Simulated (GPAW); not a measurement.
PtSe2 (Sudovikovite):

```
Pt Se
1.0
     3.72400    0.00000    0.00000
    -1.86200    3.22508    0.00000
     0.00000    0.00000    5.06200
Pt Se
1 2
Direct
  0.00000 0.00000 0.00000
  0.66667 0.33333 0.75000
  0.33333 0.66667 0.25000
```

| Property | Result |
| --- | --- |
| Program | GPAW 26.7.0 |
| Task | relaxation of cell and atoms |
| Functional | revPBE |
| Dispersion | D3(BJ) |
| Potentials or basis | the program's PAW data sets (release 1.2.1) made for this functional |
| Cutoff | 600 eV |
| Basis | pw |
| k mesh | 6 × 6 × 4 |
| Occupations | fermi-dirac, width 0.05 eV |
| Spin | no spin polarisation |

At the start: pressure 1.9 GPa; volume 20.27 Å³/atom.

**Question.** Where does the relaxation end?

**Answer.** Over 12 steps the energy falls by 32.5 meV/atom and the volume is 19.21 Å³/atom (-5.2 %); space group P-3m1 (No. 164, to 0.05 Å).

Step by step:
```tsv
step	energy change (eV)	largest force (eV/Å)	pressure (GPa)	volume (Å³)
1	0.0000	0.7226	1.90	60.80
2	-0.0154	0.5556	0.72	61.00
3	-0.0377	0.1332	-2.04	61.35
4	-0.0432	0.0450	-2.42	61.19
5	-0.0637	0.2449	-2.75	59.94
6	-0.0747	0.2971	-1.76	58.86
7	-0.0837	0.1666	0.11	57.85
8	-0.0864	0.0488	0.78	57.70
9	-0.0889	0.0298	1.08	57.63
10	-0.0937	0.1129	1.14	57.55
11	-0.0967	0.0932	0.65	57.56
12	-0.0974	0.0318	0.17	57.63
```

Final structure:
```cif
data_structure
_symmetry_space_group_name_H-M 'P 1'
_symmetry_Int_Tables_number 1
_cell_length_a 3.7555
_cell_length_b 3.7555
_cell_length_c 4.7187
_cell_angle_alpha 90.000
_cell_angle_beta 90.000
_cell_angle_gamma 120.000
_cell_volume 57.63
loop_
_atom_site_label
_atom_site_type_symbol
_atom_site_fract_x
_atom_site_fract_y
_atom_site_fract_z
_atom_site_occupancy
Pt1 Pt 0.00000 0.00000 0.00000 1
Se1 Se 0.66667 0.33333 0.72859 1
Se2 Se 0.33333 0.66667 0.27141 1
```

Caveat: the real-space grid changes only in steps as the cell moves; pairwise dispersion overbinds metals, which lowers pressure and volume.

Run time: the revPBE+D3(BJ) cell relaxation behind this (3 atoms in its input) took 2.4 min of wall time on one thread of AMD EPYC 9R14 (Zen 4). The host was shared with other jobs.
